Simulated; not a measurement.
KMnF3:

```
Mn K F
1.0
     4.18930    0.00000    0.00000
     0.00000    4.18930    0.00000
     0.00000    0.00000    4.18930
Mn K F
1 1 3
Direct
  0.00000 0.00000 0.00000
  0.50000 0.50000 0.50000
  0.00000 0.00000 0.50000
  0.00000 0.50000 0.00000
  0.50000 0.00000 0.00000
```

```yaml
Program: an electronic-structure code
Task: relaxation of cell and atoms
Functional: PBEsol
Potentials_or_basis: built-in PAW
Cutoff: "420 eV (not typed: the program's choice for these potentials)"
k_mesh: 6 × 6 × 6
Occupations: fermi-dirac, width 0.05 eV
Spin: collinear spin, ferromagnetic start
Starting_moments: "[4.0, 0.0, 0.0, 0.0, 0.0] μB"
Hubbard_terms: Mn d U = 8 eV
```

At the start: volume 14.70 Å³/atom.

Question: Where does the relaxation end?

Answer: It ends after 7 steps and the volume is 15.15 Å³/atom (+3.1 %); space group Pm-3m (No. 221, to 0.05 Å); moment 5.00 μB per cell.

Step by step:
```
step  energy change (eV)  largest force (eV/Å)  volume (Å³)
   1              0.0000                0.0000        73.52
   2             -0.0072                0.0000        74.95
   3             -0.0065                0.0000        75.54
   4             -0.0145                0.0000        75.54
   5             -0.0139                0.0000        75.77
   6             -0.0146                0.0000        75.77
   7             -0.0146                0.0000        75.77
```

Final structure:
```yaml
crystal:
  lattice:
    - [4.23158, 0.00000, 0.00000]
    - [0.00000, 4.23158, 0.00000]
    - [0.00000, 0.00000, 4.23158]
  atoms:
    - { symbol: Mn, position: [0.00000, 0.00000, 0.00000] }
    - { symbol: K, position: [0.50000, 0.50000, 0.50000] }
    - { symbol: F, position: [0.00000, 0.00000, 0.50000] }
    - { symbol: F, position: [0.00000, 0.50000, 0.00000] }
    - { symbol: F, position: [0.50000, 0.00000, 0.00000] }
```

The cell as given is a measured one (14.70 Å³/atom); PBEsol+U puts the equilibrium volume +3.1 % from it, thermal expansion not counted.

Caveat: the magnetic or orbital state may not be the lowest; the plane-wave basis is chosen anew once the cell has moved, so the energies of steps on either side of that aren't comparable; the pressure holds a Pulay correction of +0.5 GPa for the finite cutoff; a cell with one magnetic atom can't hold antiferromagnetic order, which such compounds often take; the PAW data sets come from PBE, with cores solved anew for the run's functional, which leaves a small shift of forces and pressure.

Run time: a run of the PBEsol+U cell relaxation behind this (5 atoms in its input) took 47 s of wall time on one thread of Intel Xeon at 2.3 GHz, with a peak memory of 0.49 GiB. Launch command: `dft run input.yaml --threads 1 --pin off --max-ram 3584MiB --backend cpu --events-out ev --progress --plain --runs-dir out`. The host was shared with other jobs. The program was a development build.
